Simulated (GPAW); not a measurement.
# TiB2 (P6/mmm) in GPAW: settings compared

One crystal, TiB2, is run at these levels: PBE, LDA+U, PBEsol; tasks: single point, relaxation of cell and atoms.

Everything below comes from runs of GPAW 26.7.0. Logs are shortened: lines on timing, memory, paths and dates and some standing lists are left out, and cuts for length are marked. The log counts tension as positive stress, the text compression.

## (1) The structure

It takes space group P6/mmm (No. 191, hexagonal). The conventional cell has a = 3.029 Å, b = 3.029 Å, c = 3.228 Å, α = 90.00°, β = 90.00°, γ = 120.00°. Around Ti (site symmetry 6/mmm) lie 12 B at 2.38 Å. B (site symmetry -6m2) has 3 B at 1.75 Å as nearest neighbours.

## (2) Single point, PBE

File run.py:

```python
from ase import Atoms
from ase.dft.bandgap import bandgap
from ase.io import write
from ase.units import GPa
from gpaw import GPAW, PW

atoms = Atoms(['Ti', 'B', 'B'],
              cell=[[3.0292, 0.0, 0.0],
                    [-1.5146, 2.6233641531, 0.0],
                    [0.0, 0.0, 3.2284]],
              scaled_positions=[[0.0, 0.0, 0.0],
                                [0.6666666667, 0.3333333333, 0.5],
                                [0.3333333333, 0.6666666667, 0.5]],
              pbc=True)

calc = GPAW(mode=PW(600),
            xc='PBE',
            kpts={'size': (8, 8, 7), 'gamma': True},
            occupations={'name': 'fermi-dirac', 'width': 0.05},
            nbands=20,
            maxiter=120,
            txt='gpaw.txt')
atoms.calc = calc
energy = atoms.get_potential_energy()
forces = atoms.get_forces()
stress = atoms.get_stress()
calc.write('gs.gpw')
write('result.traj', atoms)
print(f'Energy: {energy:.6f} eV')
print('Forces (eV/A):')
print(forces.round(4))
print('Stress (GPa):', (stress / GPa).round(3))
print('Fermi level:', round(calc.get_fermi_level(), 4), 'eV')
print(f'Gap: {bandgap(calc)[0]:.4f} eV, direct: {bandgap(calc, direct=True)[0]:.4f} eV')
```

Potentials or basis: GPAW PAW data sets (gpaw-data 1.2.1), pw.

Run with:

```bash
$ OMP_NUM_THREADS=1 python run.py
```

gpaw.txt:

```text
__  _  _
 | _ |_)|_||  |
 |__||  | ||/\| - 26.7.0

Input parameters:
  mode=PW(ecut=600.0),
  kpts=MonkhorstPack(size=(8, 8, 7), gamma=True),
  maxiter=120,
  nbands=20,
  occupations=Occupations(name='fermi-dirac', width=0.05),
  xc=XC(name='PBE')

Diagonalizing LCAO Hamiltonian
Converting LCAO to pw mode

         B  B

       Ti

Atoms  # Å, Bohr magnetons
|   | symbol |         x |        y |        z |    initial magnetic moments |
|---|--------|-----------|----------|----------|-----------------------------|
| 0 |     Ti |  0.000000 | 0.000000 | 0.000000 | ( 0.0000,  0.0000,  0.0000) |
| 1 |      B |  1.514600 | 0.874455 | 1.614200 | ( 0.0000,  0.0000,  0.0000) |
| 2 |      B | -0.000000 | 1.748909 | 1.614200 | ( 0.0000,  0.0000,  0.0000) |

Unit cell  # Å
| periodic |         x |        y |        z |  lengths |     angles |
|----------|-----------|----------|----------|----------|------------|
|      yes |  3.029200 | 0.000000 | 0.000000 | 3.029200 |  90.000000 |
|      yes | -1.514600 | 2.623364 | 0.000000 | 3.029200 |  90.000000 |
|      yes |  0.000000 | 0.000000 | 3.228400 | 3.228400 | 120.000000 |

Number of symmetries: 24
Symmetry operations  # r_c * U_cc + t_c -> r_c
|    | kind |            matrix            |
|----|------|------------------------------|
|  0 |  σ   |  1, 1, 0,  0,-1, 0,  0, 0, 1 |
|  1 |  C2  |  1, 1, 0,  0,-1, 0,  0, 0,-1 |
|  2 |  C6  |  1, 1, 0, -1, 0, 0,  0, 0, 1 |
|  3 |  S6  |  1, 1, 0, -1, 0, 0,  0, 0,-1 |
|  4 |  E   |  1, 0, 0,  0, 1, 0,  0, 0, 1 |
|  5 |  σ   |  1, 0, 0,  0, 1, 0,  0, 0,-1 |
|  6 |  σ   |  1, 0, 0, -1,-1, 0,  0, 0, 1 |
|  7 |  C2  |  1, 0, 0, -1,-1, 0,  0, 0,-1 |
|  8 |  σ   |  0, 1, 0,  1, 0, 0,  0, 0, 1 |
|  9 |  C2  |  0, 1, 0,  1, 0, 0,  0, 0,-1 |
| 10 |  C3  |  0, 1, 0, -1,-1, 0,  0, 0, 1 |
| 11 |  S3  |  0, 1, 0, -1,-1, 0,  0, 0,-1 |
| 12 |  C6  |  0,-1, 0,  1, 1, 0,  0, 0, 1 |
| 13 |  S6  |  0,-1, 0,  1, 1, 0,  0, 0,-1 |
| 14 |  σ   |  0,-1, 0, -1, 0, 0,  0, 0, 1 |
| 15 |  C2  |  0,-1, 0, -1, 0, 0,  0, 0,-1 |
| 16 |  σ   | -1, 0, 0,  1, 1, 0,  0, 0, 1 |
| 17 |  C2  | -1, 0, 0,  1, 1, 0,  0, 0,-1 |
| 18 |  C2  | -1, 0, 0,  0,-1, 0,  0, 0, 1 |
| 19 |  i   | -1, 0, 0,  0,-1, 0,  0, 0,-1 |
| 20 |  C3  | -1,-1, 0,  1, 0, 0,  0, 0, 1 |
| 21 |  S3  | -1,-1, 0,  1, 0, 0,  0, 0,-1 |
| 22 |  σ   | -1,-1, 0,  0, 1, 0,  0, 0, 1 |
| 23 |  C2  | -1,-1, 0,  0, 1, 0,  0, 0,-1 |

BZ-sampling:
  Number of BZ points: 448
  Number of IBZ points: 40

  Monkhorst-Pack size: [8, 8, 7]
  Monkhorst-Pack shift: [0.0625, 0.0625, 0.0]

K-points  # in reciprocal-cell coordinates
|     |                                coordinates |     weight |
|-----|--------------------------------------------|------------|
|   0 | (  0.00000000,   0.00000000,   0.00000000) | 0.00223214 |
|   1 | (  0.00000000,   0.00000000,   0.14285714) | 0.00446429 |
|   2 | (  0.00000000,   0.00000000,   0.28571429) | 0.00446429 |
|   3 | (  0.00000000,   0.00000000,   0.42857143) | 0.00446429 |
|   4 | (  0.12500000,   0.00000000,   0.00000000) | 0.01339286 |
|   5 | (  0.12500000,   0.00000000,   0.14285714) | 0.02678571 |
|   6 | (  0.12500000,   0.00000000,   0.28571429) | 0.02678571 |
|   7 | (  0.12500000,   0.00000000,   0.42857143) | 0.02678571 |
|   8 | (  0.25000000,  -0.12500000,   0.00000000) | 0.01339286 |
|   9 | (  0.25000000,  -0.12500000,   0.14285714) | 0.02678571 |
| ... |                                            |            |
|  39 | (  0.50000000,   0.50000000,   0.42857143) | 0.01339286 |

Plane wave coefficients: 869
Cutoff: 600.0 eV

Spin-components: 1 (collinear spins)
Bands:           20
Projectors:      16
Spin-degeneracy: 2
Datatype:        complex128

Parallelization:
  kpt:    1
  domain: 1
  band:   1

Density:
  Valence electrons: 18.0
  Components: 1
  Grid points: [18 18 20]
  Charge: 0.0  # |e|

Potential:
  Grid points: [18 18 20]

species:
  Ti:
    name:    Titanium
    Z:       22.0
    valence: 12
    core:    10
    charge:  0.0  # [|e|]
    compensation charges:
      type: gauss
      rc: 0.38  # [Å]
      lmax: 2
    cutoffs:
      filter: 2.23  # [Å]
      core: 1.02  # [Å]
    projectors
    | kind |    occ | energy [eV] | rcut [Å] |
    |------|--------|-------------|----------|
    |   3s |  2.000 |     -62.623 |    1.270 |
    |   4s |  2.000 |      -4.466 |    1.270 |
    |   3p |  6.000 |     -38.862 |    1.058 |
    |   4p |  0.000 |      -1.466 |    1.058 |
    |   3d |  2.000 |      -4.258 |    1.058 |
    |    d |        |      22.953 |    1.058 |

    Using partial waves for Ti as LCAO basis

  B:
    name:    Boron
    Z:       5.0
    valence: 3
    core:    2
    charge:  0.0  # [|e|]
    compensation charges:
      type: gauss
      rc: 0.20  # [Å]
      lmax: 2
    cutoffs:
      filter: 1.14  # [Å]
      core: 1.38  # [Å]
    projectors
    | kind |    occ | energy [eV] | rcut [Å] |
    |------|--------|-------------|----------|
    |   2s |  2.000 |      -9.443 |    0.635 |
    |   2p |  1.000 |      -3.606 |    0.635 |
    |    s |        |      17.768 |    0.635 |
    |    p |        |      23.605 |    0.635 |
    |    d |        |       0.000 |    0.635 |

    Using partial waves for B as LCAO basis

Reference energy: -24562.993416  # eV

eigensolver:
  PPCG
  Converge bands: occupied
  niter=2

density mixing:
  MSR1-Mixer
  Pratt-step length: 0.05
  Maximum mixing coefficient: 0.75
  Old densities: 10
  SVD Regularization: 0.005
  Good broyden scale: 1.0
  Trust region scale: 1.0
  Backstep threshold: 4.0
  History deletion threshold: 6.0
  Fourier metric: weight=20.0, sigma=0.015

occupation numbers:
  Fermi-Dirac:
    width: 0.0500  # eV

poisson solver:
  ecut: 4800.0  # eV

xc functional:
  name: PBE with 2 nearest neighbor stencil

convergence criteria:
- Maximum [total energy] change in last 3 cyles: 0.0005 eV / valence electron
- Maximum integral of absolute [dens]ity change: 0.0001 electrons / valence electron
- Maximum integral of absolute [eigenst]ate change: 4e-08 eV^2 / valence electron
maximum number of iterations: 120

SCF iterations
|iter     | |      energy | eigst |  dens |
|---------|-|-------------|-------|-------|
|iter:   1| |  -25.018339 | +0.15 |       |
|iter:   2| |  -24.455974 | -2.47 | -0.93 |
|iter:   3| |  -23.245279 | -1.29 | -1.00 |
|iter:   4| |  -23.230767 | -2.65 | -1.72 |
|iter:   5| |  -23.238338 | -3.22 | -1.99 |
|iter:   6| |  -23.238282c| -4.12 | -2.56 |
|iter:   7| |  -23.238277c| -5.42 | -3.16 |
|iter:   8| |  -23.238277c| -7.23 | -4.10c|
|iter:   9| |  -23.238278c| -8.59c| -4.73c|

Converged in 9 steps
Energy contributions relative to reference atoms: (reference = -24562.993416)

Energy contributions:
  Kinetic:          20.718606
  Coulomb:         -18.828241
  Zero:              0.042123
  External:          0.000000
  Xc:              -25.170472
  Entropy:          -0.000587
  Spinorbit:         0.000000
  ----------------------------
  Free energy:     -23.238571
  Extrapolated:    -23.238278

dipole moment: (-4.821335, -8.350797, -10.276772)  # |e|*Ang

Fermi level: 11.532
Eigenvalues  # (at kpt = [0.000, 0.000, 0.000])
| band index |      eig [eV] | occ [0-2] |
|------------|---------------|-----------|
|          0 |       -45.456 |     2.000 |
|          1 |       -21.826 |     2.000 |
|          2 |       -21.505 |     2.000 |
|          3 |       -21.505 |     2.000 |
|          4 |        -2.034 |     2.000 |
|          5 |         8.867 |     2.000 |
[... 9 lines left out ...]
|         15 |        18.390 |     0.000 |
|         16 |        20.591 |     0.000 |
|        ... |               |           |
|         19 |        35.445 |     0.000 |

No gap
No difference between direct/indirect transitions

Forces  # eV/Ang
|        x |        y |       z |
|----------|----------|---------|
| -0.00000 |  0.00000 | 0.00000 |  # Ti   0
|  0.00000 | -0.00000 | 0.00000 |  # B    1
|  0.00000 |  0.00000 | 0.00000 |  # B    2

Stress tensor  # eV/Ang^3
|         x |         y |        z |
|-----------|-----------|----------|
| -0.005150 | -0.000000 | 0.000000 |
| -0.000000 | -0.005150 | 0.000000 |
|  0.000000 |  0.000000 | 0.005216 |

# Writing to gs.gpw (mode='')
```

stdout:

```text
Energy: -23.238278 eV
Forces (eV/A):
[[-0.  0.  0.]
 [ 0. -0.  0.]
 [ 0.  0.  0.]]
Stress (GPa): [-0.825 -0.825  0.836  0.     0.    -0.   ]
Fermi level: 11.5322 eV
Gap: 0.0000 eV, direct: 0.0000 eV
```

Wall time 8.9 s (1 thread of Intel Xeon 6975P-C (Granite Rapids), shared host); peak memory 0.15 GiB.

What came out:

```yaml
Free_energy: -23.2386 eV
Pressure: 0.3 GPa
Band_gap_on_the_k_mesh: none (metal or under the smearing width)
```

Levels at points of the mesh, in eV from the Fermi level:
```csv
k point,band 6,band 7,band 8,band 9,band 10,band 11,band 12,band 13
"(0.00, 0.00, 0.00)",-2.67,-2.67,-2.40,-2.17,1.84,1.84,3.60,3.60
"(0.50, 0.50, 0.00)",-9.30,-3.34,-3.28,-2.32,1.29,2.70,3.17,3.29
```

Caveat: the cutoff is short for stress and forces, so pressures can be off by a GPa or more.

## (3) Single point, LDA+U

File run.py:

```python
from ase.dft.bandgap import bandgap
from ase.io import read, write
from ase.units import GPa
from gpaw import GPAW, PW, setup_paths

setup_paths.insert(0, '.')

atoms = read('TiB2.xyz')

calc = GPAW(mode=PW(600),
            xc='LDA',
            kpts={'size': (8, 8, 7), 'gamma': True},
            occupations={'name': 'fermi-dirac', 'width': 0.05},
            setups={'Ti': ':d,8.0'},
            nbands=20,
            maxiter=120,
            txt='gpaw.txt')
atoms.calc = calc
energy = atoms.get_potential_energy()
forces = atoms.get_forces()
stress = atoms.get_stress()
calc.write('gs.gpw')
write('result.traj', atoms)
print(f'Energy: {energy:.6f} eV')
print('Forces (eV/A):')
print(forces.round(4))
print('Stress (GPa):', (stress / GPa).round(3))
print('Fermi level:', round(calc.get_fermi_level(), 4), 'eV')
print(f'Gap: {bandgap(calc)[0]:.4f} eV, direct: {bandgap(calc, direct=True)[0]:.4f} eV')
```

File TiB2.xyz:

```xyz
3
Lattice="3.0292000000 0.0000000000 0.0000000000 -1.5146000000 2.6233641531 0.0000000000 0.0000000000 0.0000000000 3.2284000000" Properties=species:S:1:pos:R:3 pbc="T T T"
Ti     0.0000000000      0.0000000000      0.0000000000
B      1.5146000002      0.8744547176      1.6142000000
B     -0.0000000002      1.7489094355      1.6142000000
```

Potentials or basis: PAW data sets generated in the run's folder for this functional, pw.

Run with:

```bash
$ gpaw-setup -f LDA B Ti
$ OMP_NUM_THREADS=1 python run.py
```

Wall time 30 s (1 thread of Intel Xeon at 2.50GHz (Skylake/Cascade Lake), shared host); peak memory 0.15 GiB.

The run converged. Its results:

```
Free energy            : -19.3970 eV
Pressure               : -0.6 GPa
Band gap on the k mesh : none (metal or under the smearing width)
```

Stress tensor (GPa, compression positive):
```
-1.89  0.00  0.00
 0.00 -1.89  0.00
 0.00  0.00  1.93
```

Levels at points of the mesh, in eV from the Fermi level:
| k point | band 7 | band 8 | band 9 | band 10 | band 11 | band 12 |
| --- | --- | --- | --- | --- | --- | --- |
| (0.00, 0.00, 0.00) | -3.06 | -3.06 | -2.29 | 2.21 | 2.21 | 3.57 |
| (0.50, 0.50, 0.00) | -4.00 | -3.57 | -2.48 | 1.59 | 2.51 | 2.95 |

Caveat: the cutoff is short for stress and forces, so pressures can be off by a GPa or more; U without spin polarisation on a metal has little footing; the U is typed as a test and isn't derived for this compound.

## (4) Relaxation of cell and atoms, PBEsol

File run.py:

```python
from ase import Atoms
from ase.filters import FrechetCellFilter
from ase.io import write
from ase.optimize import BFGS
from gpaw import GPAW, PW, setup_paths

setup_paths.insert(0, '.')

atoms = Atoms(['Ti', 'B', 'B'],
              cell=[[3.0292, 0.0, 0.0],
                    [-1.5146, 2.6233641531, 0.0],
                    [0.0, 0.0, 3.2284]],
              scaled_positions=[[0.0, 0.0, 0.0],
                                [0.6666666667, 0.3333333333, 0.5],
                                [0.3333333333, 0.6666666667, 0.5]],
              pbc=True)

calc = GPAW(mode=PW(800),
            xc='PBEsol',
            kpts={'size': (7, 7, 6), 'gamma': True},
            occupations={'name': 'fermi-dirac', 'width': 0.05},
            nbands=20,
            convergence={'density': 1e-05, 'forces': 0.0001},
            maxiter=150,
            txt='gpaw.txt')
atoms.calc = calc
opt = BFGS(FrechetCellFilter(atoms), trajectory='relax.traj', logfile='-')
done = opt.run(fmax=0.02, steps=60)
calc.write('gs.gpw')
write('result.traj', atoms)
print('Converged:', done)
print('Cell:', atoms.cell.cellpar().round(4))
print('Volume:', round(atoms.get_volume(), 4))
print(atoms.get_scaled_positions().round(5))
```

Run with:

```bash
$ gpaw-setup -f PBEsol B Ti
$ OMP_NUM_THREADS=1 python run.py
```

Run time: 56 s. Hardware: 1 thread of Arm Neoverse V2, shared host; peak memory 0.24 GiB.

Results (log left out):

```
Free energy                            : -24.7490 eV
Relaxed volume                         : 8.39 Å³/atom
Relaxed cell                           : a = 3.020 Å, b = 3.020 Å, c = 3.185 Å, α = 90.00°, β = 90.00°, γ = 120.00°
Space group after relaxing (to 0.05 Å) : P6/mmm (No. 191)
Energy gained by relaxing              : 2.6 meV/atom
Ionic steps                            : 5
Pressure after relaxing                : 0.0 GPa
Band gap on the k mesh                 : none (metal or under the smearing width)
```

The path:
```tsv
step	energy change (eV)	largest force (eV/Å)	pressure (GPa)	volume (Å³)
1	0.0000	0.0000	-4.65	25.66
2	-0.0024	0.0000	-3.79	25.56
3	-0.0070	0.0000	0.44	25.14
4	-0.0071	0.0000	0.36	25.14
5	-0.0077	0.0000	0.00	25.16
```

Final structure:
```
CELL_PARAMETERS angstrom
3.02016 0.00000 0.00000
-1.51008 2.61554 0.00000
0.00000 0.00000 3.18539
ATOMIC_POSITIONS crystal
Ti 0.00000 0.00000 0.00000
B 0.66667 0.33333 0.50000
B 0.33333 0.66667 0.50000
```

Levels at points of the mesh, in eV from the Fermi level:
| k point | band 7 | band 8 | band 9 | band 10 | band 11 | band 12 |
| --- | --- | --- | --- | --- | --- | --- |
| (0.00, 0.00, 0.00) | -2.60 | -2.10 | -2.06 | 2.07 | 2.07 | 3.95 |
| (0.00, 0.00, 0.50) | -0.47 | -0.47 | -0.15 | -0.15 | 0.55 | 0.55 |

Caveat: the real-space grid changes only in steps as the cell moves.

## (5) Relaxation of cell and atoms, PBEsol, target pressure 2 GPa, at which the enthalpy is minimised

run.py: that of step 4 with these lines changed.

```diff
@@ -4,2 +4,3 @@
 from ase.optimize import BFGS
+from ase.units import GPa
 from gpaw import GPAW, PW, setup_paths
@@ -26,3 +27,3 @@
 atoms.calc = calc
-opt = BFGS(FrechetCellFilter(atoms), trajectory='relax.traj', logfile='-')
+opt = BFGS(FrechetCellFilter(atoms, scalar_pressure=2 * GPa), trajectory='relax.traj', logfile='-')
 done = opt.run(fmax=0.02, steps=60)
```

Run with:

```bash
$ gpaw-setup -f PBEsol B Ti
$ OMP_NUM_THREADS=1 python run.py
```

Wall time 58 s (1 thread of Arm Neoverse V2, shared host); peak memory 0.24 GiB.

The run converged. Its results:

| Item | Value |
| --- | --- |
| Free energy | -24.7474 eV |
| Relaxed volume | 8.33 Å³/atom |
| Relaxed cell | a = 3.014 Å, b = 3.014 Å, c = 3.176 Å, α = 90.00°, β = 90.00°, γ = 120.00° |
| Space group after relaxing (to 0.05 Å) | P6/mmm (No. 191) |
| Energy change on relaxing (the enthalpy is what falls) | -2.0 meV/atom |
| Ionic steps | 5 |
| Pressure after relaxing | 1.9 GPa |
| Band gap on the k mesh | none (metal or under the smearing width) |

Stress tensor (GPa, compression positive):
```
1.94 0.00 0.00
0.00 1.94 0.00
0.00 0.00 1.84
```

Step by step:
| step | energy change (eV) | largest force (eV/Å) | pressure (GPa) | volume (Å³) |
| --- | --- | --- | --- | --- |
| 1 | 0.0000 | 0.0000 | -4.65 | 25.66 |
| 2 | -0.0031 | 0.0000 | -3.40 | 25.53 |
| 3 | -0.0047 | 0.0000 | 2.46 | 24.95 |
| 4 | -0.0051 | 0.0000 | 2.31 | 24.97 |
| 5 | -0.0061 | 0.0000 | 1.91 | 24.99 |

Final structure:
```yaml
crystal:
  lattice:
    - [3.01371, 0.00000, 0.00000]
    - [-1.50686, 2.60995, 0.00000]
    - [0.00000, 0.00000, 3.17650]
  atoms:
    - { symbol: Ti, position: [0.00000, 0.00000, 0.00000] }
    - { symbol: B, position: [0.66667, 0.33333, 0.50000] }
    - { symbol: B, position: [0.33333, 0.66667, 0.50000] }
```

Levels at points of the mesh, in eV from the Fermi level:
| k point | band 6 | band 7 | band 8 | band 9 | band 10 | band 11 | band 12 | band 13 |
| --- | --- | --- | --- | --- | --- | --- | --- | --- |
| (0.00, 0.00, 0.00) | -2.62 | -2.62 | -2.09 | -2.08 | 2.10 | 2.10 | 3.99 | 3.99 |
| (0.00, 0.00, 0.50) | -7.61 | -0.47 | -0.47 | -0.15 | -0.15 | 0.55 | 0.55 | 1.95 |

Caveat: the real-space grid changes only in steps as the cell moves.

(Continued in part 2 of 2.)
